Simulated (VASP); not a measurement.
# BN: band gap with a hybrid functional, by functional

BN, F-43m (no. 216), 2 atoms in the cell.

| Functional | Gap, path and mesh (eV) | Direct gap, path and mesh (eV) | Gap on the mesh (eV) | Direct gap at Γ (eV) | Time (s) |
|---|---|---|---|---|---|
| HSEsol | 5.68 | 10.48 | 5.68 | 10.48 | 1063 |
| B3LYP | 6.53 | 10.89 | 6.53 | 10.89 | 825 |
| r2SCAN-EpsX | 6.59 | 11.39 | 6.59 | 11.39 | 868 |
| B3LYP (VWN5) | 6.53 | 10.89 | 6.53 | 10.89 | 806 |

## Input of the first row

INCAR.step1:
```
SYSTEM = BN
PREC     = Accurate       ! precision mode
ENCUT    = 450            ! plane-wave cutoff, eV
EDIFF    = 1E-5           ! SCF threshold, eV
ISMEAR   = 0              ! smearing method
SIGMA    = 0.02           ! smearing width, eV
LREAL    = .FALSE.        ! projectors in reciprocal space
LASPH    = .TRUE.         ! aspherical terms in the spheres
GGA_COMPAT= .FALSE.      
ALGO     = Normal         ! electronic algorithm
NELM     = 150            ! most SCF steps
ISIF     = 2              ! what is computed and relaxed
LWAVE    = .TRUE.         ! write WAVECAR
LCHARG   = .FALSE.        ! write CHGCAR
GGA      = PE             ! functional
NBANDS   = 11             ! bands
KPAR     = 4             
```

INCAR.step2, as INCAR.step1 but for:
```
- EDIFF = 1E-5
- LWAVE = .TRUE.
- GGA = PE
+ EDIFF = 1E-6
+ LWAVE = .FALSE.
+ ISTART = 1
+ GGA = PS
+ LHFCALC = .TRUE.
+ HFSCREEN = 0.2
+ PRECFOCK = Fast
```

KPOINTS:
```
k-points
0
Gamma
  8 8 8
```

KPOINTS_OPT:
```
path GXWKGLUWLK,UX
6
line-mode
reciprocal
 0.0000000000  0.0000000000  0.0000000000  G
 0.5000000000  0.0000000000  0.5000000000  X

 0.5000000000  0.0000000000  0.5000000000  X
 0.5000000000  0.2500000000  0.7500000000  W

 0.5000000000  0.2500000000  0.7500000000  W
 0.3750000000  0.3750000000  0.7500000000  K

 0.3750000000  0.3750000000  0.7500000000  K
 0.0000000000  0.0000000000  0.0000000000  G

 0.0000000000  0.0000000000  0.0000000000  G
 0.5000000000  0.5000000000  0.5000000000  L

 0.5000000000  0.5000000000  0.5000000000  L
 0.6250000000  0.2500000000  0.6250000000  U

 0.6250000000  0.2500000000  0.6250000000  U
 0.5000000000  0.2500000000  0.7500000000  W

 0.5000000000  0.2500000000  0.7500000000  W
 0.5000000000  0.5000000000  0.5000000000  L

 0.5000000000  0.5000000000  0.5000000000  L
 0.3750000000  0.3750000000  0.7500000000  K

 0.6250000000  0.2500000000  0.6250000000  U
 0.5000000000  0.0000000000  0.5000000000  X
```

POSCAR:
```
BN
1.0
    0.0000000000      1.8130010000      1.8130010000
    1.8130010000      0.0000000000      1.8130010000
    1.8130010000      1.8130010000      0.0000000000
N B
1 1
Direct
    0.2500000000      0.2500000000      0.2500000000
    0.0000000000      0.0000000000      0.0000000000
```

Commands (each step's output is kept before the next begins):
```
cat potpaw_PBE.64/N/POTCAR potpaw_PBE.64/B/POTCAR > POTCAR
cp INCAR.step1 INCAR
mpirun -np 4 vasp_std > vasp.out
cp INCAR.step2 INCAR
mpirun -np 4 vasp_std > vasp.out
```

Changes of the last row against the first:
```
(step 2)
- GGA = PS
- HFSCREEN = 0.2
+ GGA = B5
+ AEXX = 0.2
+ AGGAX = 0.72
+ AGGAC = 0.81
+ ALDAC = 0.19
+ HFRCUT = -1
```

VASP 6.6.1 took 1063 s on 4 cores (AMD EPYC 7571), a shared host.
